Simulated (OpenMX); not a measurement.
# Fe (P-1) in OpenMX: convergence with ElectronicTemperature

Aim: find how far ElectronicTemperature must go before the results for Fe settle, at PBE. This setting moves, with any that are tied to it; all else stays.

All numbers are computed with OpenMX 3.8.5; they aren't measurements. Logs are shortened: lines on timing, memory, paths and dates and some standing lists are left out, and cuts for length are marked.

## Step 1: The cell of the first run

The typed cell holds 2 atoms: a = 2.434 Å, b = 2.434 Å, c = 3.842 Å, α = 90.00°, β = 90.00°, γ = 120.00°.

This isn't the form of Fe at room conditions, which is bcc.

The cell isn't the ideal one: atoms moved at random, drawn with an rms of 0.05 Å.

## Step 2: With ElectronicTemperature 3000 K

Fe.dat

```
System.CurrrentDirectory             ./
System.Name                          Fe
DATA.PATH                            ./DFT_DATA13
level.of.stdout                      1
level.of.fileout                     0
Species.Number                       1
<Definition.of.Atomic.Species
  Fe  Fe6.0H-s2p2d1          Fe_PBE13H
Definition.of.Atomic.Species>

Atoms.Number                         2
Atoms.SpeciesAndCoordinates.Unit     AU
<Atoms.SpeciesAndCoordinates
    1  Fe    2.2995660991    1.2947530393    5.3736762450   9.500  6.500
    2  Fe    0.0429537838    2.6790021444    1.8653061159   9.500  6.500
Atoms.SpeciesAndCoordinates>

Atoms.UnitVectors.Unit               AU
<Atoms.UnitVectors
     4.5998911804    0.0000000000    0.0000000000
    -2.2999455903    3.9836226169    0.0000000000
     0.0000000000    0.0000000000    7.2602039371
Atoms.UnitVectors>

scf.XcType                           GGA-PBE
scf.SpinPolarization                 on
scf.ElectronicTemperature            3000.0
scf.energycutoff                     500.0
scf.maxIter                          160
scf.EigenvalueSolver                 band
scf.Kgrid                            9 9 5
scf.Mixing.Type                      rmm-diisk
scf.Init.Mixing.Weight               0.01
scf.Min.Mixing.Weight                0.001
scf.Max.Mixing.Weight                0.2
scf.Mixing.History                   40
scf.Mixing.StartPulay                15
scf.criterion                        1.0e-8
scf.stress.tensor                    on
MD.Type                              nomd
```

Potentials or basis: OpenMX 2013 PBE set, Fe6.0H-s2p2d1, grid cutoff 500 Ry.

On the command line:

```console
openmx Fe.dat -nt 1 > Fe.std
```

Wall time 1.9 min (1 thread of Arm Neoverse V2, shared host); peak memory 0.54 GiB.

Results:

```
Free energy            : -6776.0728 eV
Pressure               : 28.7 GPa
Largest force          : 1.154 eV/Å
Band gap on the k mesh : none (metal or under the smearing width)
Net moment             : 0.00 μB per cell
```

## Step 3: With ElectronicTemperature 2000 K

Changes to Fe.dat since step 2:

```diff
@@ -26,3 +26,3 @@
 scf.SpinPolarization                 on
-scf.ElectronicTemperature            3000.0
+scf.ElectronicTemperature            2000.0
 scf.energycutoff                     500.0
```

Potentials or basis: OpenMX 2013 PBE set, Fe6.0H-s2p2d1, grid cutoff 500 Ry.

On the command line:

```console
openmx Fe.dat -nt 1 > Fe.std
```

Wall time 1.8 min (1 thread of Arm Neoverse V2, shared host); peak memory 0.54 GiB.

What came out:

- Free energy: -6775.9092 eV
- Pressure: 26.2 GPa
- Largest force: 1.182 eV/Å
- Band gap on the k mesh: none (metal or under the smearing width)
- Net moment: 0.00 μB per cell

## Step 4: With ElectronicTemperature 1200 K

Changes to Fe.dat since step 3:

```diff
@@ -26,3 +26,3 @@
 scf.SpinPolarization                 on
-scf.ElectronicTemperature            2000.0
+scf.ElectronicTemperature            1200.0
 scf.energycutoff                     500.0
```

On the command line:

```console
openmx Fe.dat -nt 1 > Fe.std
```

It took 3.1 min on 1 thread of Arm Neoverse V2, shared host; peak memory 0.54 GiB.

What came out:

```
Free energy            : -6775.8358 eV
Pressure               : 25.0 GPa
Largest force          : 1.227 eV/Å
Band gap on the k mesh : none (metal or under the smearing width)
Net moment             : 0.00 μB per cell
```

## Step 5: With ElectronicTemperature 800 K

Changes to Fe.dat since step 4:

```diff
@@ -26,3 +26,3 @@
 scf.SpinPolarization                 on
-scf.ElectronicTemperature            1200.0
+scf.ElectronicTemperature            800.0
 scf.energycutoff                     500.0
```

On the command line:

```console
openmx Fe.dat -nt 1 > Fe.std
```

Wall time 5.4 min (1 thread of Arm Neoverse V2, shared host); peak memory 0.54 GiB.

Results:

| Item | Value |
| --- | --- |
| Free energy | -6775.8156 eV |
| Pressure | 24.7 GPa |
| Largest force | 1.246 eV/Å |
| Band gap on the k mesh | none (metal or under the smearing width) |
| Net moment | 0.00 μB per cell |

## Step 6: With ElectronicTemperature 500 K

Changes to Fe.dat since step 5:

```diff
@@ -26,3 +26,3 @@
 scf.SpinPolarization                 on
-scf.ElectronicTemperature            800.0
+scf.ElectronicTemperature            500.0
 scf.energycutoff                     500.0
```

Potentials or basis: OpenMX 2013 PBE set, Fe6.0H-s2p2d1, grid cutoff 500 Ry.

On the command line:

```console
openmx Fe.dat -nt 1 > Fe.std
```

It took 6.1 min on 1 thread of Arm Neoverse V2, shared host; peak memory 0.54 GiB.

Results:

* Free energy: -6775.8061 eV
* Pressure: 24.6 GPa
* Largest force: 1.258 eV/Å
* Band gap on the k mesh: none (metal or under the smearing width)
* Net moment: 0.00 μB per cell

## Step 7: With ElectronicTemperature 300 K

Changes to Fe.dat since step 6:

```diff
@@ -26,3 +26,3 @@
 scf.SpinPolarization                 on
-scf.ElectronicTemperature            500.0
+scf.ElectronicTemperature            300.0
 scf.energycutoff                     500.0
```

Potentials or basis: OpenMX 2013 PBE set, Fe6.0H-s2p2d1, grid cutoff 500 Ry.

On the command line:

```console
openmx Fe.dat -nt 1 > Fe.std
```

Fe.out:

```text
Required cutoff energy (Ryd) for 3D-grids = 500.0000
      Used cutoff energy (Ryd) for 3D-grids = 487.5952, 487.5952, 468.1037
  Num. of grids of a-, b-, and c-axes = 28, 28, 50

  Num.Grid1.    28
  Num.Grid2.    28
  Num.Grid3.    50

  Cell_Volume =    133.037650721874 (Bohr^3)
  GridVol     =      0.003393817620 (Bohr^3)
  Cell vectors (bohr) of the grid cell (gtv)
    gtv_a =  0.164281827871,  0.000000000000,  0.000000000000
    gtv_b = -0.082140913939,  0.142272236318,  0.000000000000
    gtv_c =  0.000000000000,  0.000000000000,  0.145204078742
    |gtv_a| =  0.164281827871
    |gtv_b| =  0.164281827874
    |gtv_c| =  0.145204078742

***********************************************************

***********************************************************
                  SCF history at MD= 1
***********************************************************

   SCF=   1  NormRD=  1.000000000000  Uele= -42.945972129560
   SCF=   2  NormRD=  4.544755691727  Uele= -42.972560046637
   SCF=   3  NormRD=  4.539472022883  Uele= -42.974901308782
   SCF=   4  NormRD=  3.534513775314  Uele= -43.442557453473
   SCF=   5  NormRD=  3.028708430059  Uele= -43.699791036357
   SCF=   6  NormRD=  2.814559457726  Uele= -43.847836714779
   SCF=   7  NormRD=  2.770296001634  Uele= -43.939890749621
   SCF=   8  NormRD=  2.816803575703  Uele= -44.003363085554
   SCF=   9  NormRD=  2.854386913253  Uele= -44.027406392189
   SCF=  10  NormRD=  2.871419474436  Uele= -44.038414218389
[... 127 further cycles ...]
   SCF= 138  NormRD=  0.000393357992  Uele= -44.461757890197
   SCF= 139  NormRD=  0.000362026155  Uele= -44.461749262307
   SCF= 140  NormRD=  0.000151301412  Uele= -44.461764693294
   SCF= 141  NormRD=  0.000068530377  Uele= -44.461764851080
   SCF= 142  NormRD=  0.000018040100  Uele= -44.461764080108
   SCF= 143  NormRD=  0.000010123170  Uele= -44.461764975002
   SCF= 144  NormRD=  0.000002301318  Uele= -44.461764959020
   SCF= 145  NormRD=  0.000000451555  Uele= -44.461765114452
   SCF= 146  NormRD=  0.000000122801  Uele= -44.461765129969
   SCF= 147  NormRD=  0.000000059124  Uele= -44.461765122768

***********************************************************
        Total energy (Hartree) at MD = 1
***********************************************************

  Uele.        -44.461765122768

  Ukin.        135.749823486370
  UH0.       -3444.914850597548
  UH1.           0.012016096200
  Una.        -107.398143505312
  Unl.         -35.999490633459
  Uxc0.        -14.583933079768
  Uxc1.        -14.583933063453
  Ucore.      3232.712537381043
  Uhub.          0.000000000000
  Ucs.           0.000000000000
  Uzs.           0.000000000000
  Uzo.           0.000000000000
  Uef.           0.000000000000
  UvdW           0.000000000000
  Utot.       -249.005973915926

[... 32 lines left out ...]

   kloop=0
   k1=  -0.44444 k2=  -0.44445 k3=  -0.40000

    1   -3.40525173141618  -3.40525173076271
    2   -3.40458995252410  -3.40458995187030
    3   -2.17450558943804  -2.17450558877652
    4   -2.17285504995814  -2.17285504924636
    5   -2.16086155980477  -2.16086155920379
    6   -2.15811903025369  -2.15811902961885
[... 45 lines left out ...]
   23    0.34821860974478   0.34821860992032
   24    0.49444993173291   0.49444993194281
   [... 2 higher levels ...]

   [... 200 further k-points ...]

   kloop=202
   k1=   0.00000 k2=  -0.00000 k3=   0.00000

    1   -3.41203292573717  -3.41203292508690
    2   -3.40501337376269  -3.40501337310849
    3   -2.17568460231388  -2.17568460182673
    4   -2.15416421946685  -2.15416421876571
    5   -2.15373084944136  -2.15373084872068
    6   -2.15158175718777  -2.15158175645751
[... 16 lines left out ...]
   23    0.99929141423103   0.99929141457713
   24    1.13725305054051   1.13725305090016
   [... 2 higher levels ...]

***********************************************************
                   Mulliken populations
***********************************************************

  Total spin moment (muB)   0.000000019

                    Up spin      Down spin     Sum           Diff
      1   Fe      8.000000005  7.999999996  16.000000001   0.000000010
      2   Fe      8.000000004  7.999999995  15.999999999   0.000000009

 Sum of MulP: up   =    16.00000 down          =    16.00000
              total=    32.00000 ideal(neutral)=    32.00000

  Decomposed Mulliken populations

    1   Fe          Up spin      Down spin     Sum           Diff
            multiple
  s           0    0.998812457  0.998812457   1.997624913  -0.000000000
   sum over m      0.998812457  0.998812457   1.997624913  -0.000000000
  s           1    0.354222369  0.354222369   0.708444738  -0.000000000
   sum over m      0.354222369  0.354222369   0.708444738  -0.000000000
   sum over m+mul  1.353034825  1.353034826   2.706069651  -0.000000000
  px          0    0.999080973  0.999080973   1.998161945  -0.000000000
  py          0    0.999103205  0.999103205   1.998206410  -0.000000000
  pz          0    0.999053975  0.999053975   1.998107950  -0.000000000
   sum over m      2.997238153  2.997238153   5.994476305  -0.000000000
  px          1    0.108334232  0.108334232   0.216668463  -0.000000000
  py          1    0.108849132  0.108849132   0.217698263  -0.000000000
  pz          1    0.107357061  0.107357061   0.214714122  -0.000000000
   sum over m      0.324540424  0.324540425   0.649080848  -0.000000001
   sum over m+mul  3.321778576  3.321778577   6.643557154  -0.000000001
  d3z^2-r^2   0    0.654180346  0.654180346   1.308360692  -0.000000001
  dx^2-y^2    0    0.664898415  0.664898412   1.329796826   0.000000003
  dxy         0    0.660664429  0.660664426   1.321328856   0.000000003
  dxz         0    0.670883637  0.670883634   1.341767272   0.000000003
  dyz         0    0.674559777  0.674559774   1.349119551   0.000000003
   sum over m      3.325186604  3.325186593   6.650373197   0.000000011
   sum over m+mul  3.325186604  3.325186593   6.650373197   0.000000011

    2   Fe          Up spin      Down spin     Sum           Diff
            multiple
  s           0    0.998812457  0.998812457   1.997624913  -0.000000000
   sum over m      0.998812457  0.998812457   1.997624913  -0.000000000
  s           1    0.354222369  0.354222369   0.708444738  -0.000000000
   sum over m      0.354222369  0.354222369   0.708444738  -0.000000000
   sum over m+mul  1.353034825  1.353034826   2.706069651  -0.000000000
  px          0    0.999080973  0.999080973   1.998161945  -0.000000000
  py          0    0.999103205  0.999103205   1.998206410  -0.000000000
  pz          0    0.999053975  0.999053975   1.998107950  -0.000000000
   sum over m      2.997238153  2.997238153   5.994476305  -0.000000000
  px          1    0.108334231  0.108334232   0.216668463  -0.000000000
  py          1    0.108849132  0.108849132   0.217698263  -0.000000000
  pz          1    0.107357060  0.107357061   0.214714121  -0.000000000
   sum over m      0.324540423  0.324540424   0.649080848  -0.000000001
   sum over m+mul  3.321778576  3.321778577   6.643557153  -0.000000001
  d3z^2-r^2   0    0.654180346  0.654180346   1.308360692  -0.000000001
  dx^2-y^2    0    0.664898414  0.664898411   1.329796826   0.000000003
  dxy         0    0.660664429  0.660664426   1.321328855   0.000000003
  dxz         0    0.670883637  0.670883634   1.341767271   0.000000003
  dyz         0    0.674559777  0.674559774   1.349119551   0.000000003
   sum over m      3.325186603  3.325186592   6.650373194   0.000000011
   sum over m+mul  3.325186603  3.325186592   6.650373194   0.000000011

***********************************************************
       xyz-coordinates (Ang) and forces (Hartree/Bohr)
***********************************************************

<coordinates.forces
  2
    1    Fe     1.21688   0.68515   2.84363   0.003202803639  0.003625417281  0.024186590405
    2    Fe     0.02273   1.41767   0.98708  -0.003202803634 -0.003625417279 -0.024186590412
coordinates.forces>

***********************************************************
       Fractional coordinates of the final structure
***********************************************************

     1     Fe     0.66242699998740   0.32501899999442   0.74015499999115
     2     Fe     0.34559000001092   0.67250400001112   0.25692199999620
```

Fe.std:

```text
*******************************************************
 Welcome to OpenMX   Ver. 3.8.5
 Copyright (C), 2002-2014, T. Ozaki
 OpenMX comes with ABSOLUTELY NO WARRANTY.
 This is free software, and you are welcome to
 redistribute it under the constitution of the GNU-GPL.
*******************************************************
[... 210 lines left out ...]
  Uzs   =       0.000000000000
  Uzo   =       0.000000000000
  Uef   =       0.000000000000
  UvdW  =       0.000000000000
  Utot  =    -249.005973915926

*******************************************************
             MD or geometry opt. at MD = 1
*******************************************************

outputting data on grids to files...

The calculation was normally finished.
```

Wall time 6.2 min (1 thread of Arm Neoverse V2, shared host); peak memory 0.54 GiB.

Results:

- Free energy: -6775.8021 eV
- Pressure: 24.6 GPa
- Largest force: 1.268 eV/Å
- Band gap on the k mesh: none (metal or under the smearing width)
- Net moment: 0.00 μB per cell

## Step 8: With ElectronicTemperature 150 K

Changes to Fe.dat since step 7:

```diff
@@ -26,3 +26,3 @@
 scf.SpinPolarization                 on
-scf.ElectronicTemperature            300.0
+scf.ElectronicTemperature            150.0
 scf.energycutoff                     500.0
```

On the command line:

```console
openmx Fe.dat -nt 1 > Fe.std
```

Run time: 6.7 min. Hardware: 1 thread of Arm Neoverse V2, shared host; peak memory 0.54 GiB.

The calculation stopped without meeting its thresholds.

## Step 9: With ElectronicTemperature 75 K

Changes to Fe.dat since step 8:

```diff
@@ -26,3 +26,3 @@
 scf.SpinPolarization                 on
-scf.ElectronicTemperature            150.0
+scf.ElectronicTemperature            75.0
 scf.energycutoff                     500.0
```

Potentials or basis: OpenMX 2013 PBE set, Fe6.0H-s2p2d1, grid cutoff 500 Ry.

On the command line:

```console
openmx Fe.dat -nt 1 > Fe.std
```

Wall time 6.6 min (1 thread of Arm Neoverse V2, shared host); peak memory 0.54 GiB.

The calculation stopped without meeting its thresholds.

## Step 10: Summary

```tsv
ElectronicTemperature	energy less the tightest run, at zero smearing (meV/atom)	pressure (GPa)	largest force (eV/Å)	SCF cycles	CPU time (s)	peak memory (GiB)
3000 K	17.53	28.70	1.154	40	120	0.54
2000 K	6.64	26.20	1.182	38	110	0.54
1200 K	0.89	25.03	1.227	76	190	0.54
800 K	0.00	24.74	1.246	126	320	0.54
500 K	0.01	24.62	1.258	144	370	0.54
300 K	0.00	24.57	1.268	147	370	0.54
150 K	not converged	-	-	-	-	-
75 K	not converged	-	-	-	-	-
```

Against the tightest run, the energy stays within 1 meV/atom from 1200 K on; the pressure stays within 0.1 GPa from 500 K on. Not settled before the last step: the largest force (to 0.005 eV/Å). The tightest run that finished is the yardstick and may itself not be fully converged.

Caveats: the transition metal has a single d function, too few for pressures, volumes and moments; the starting moments collapsed, and a magnetic state may lie lower; the basis of atomic orbitals isn't converged, which shifts pressures, moduli and gaps.
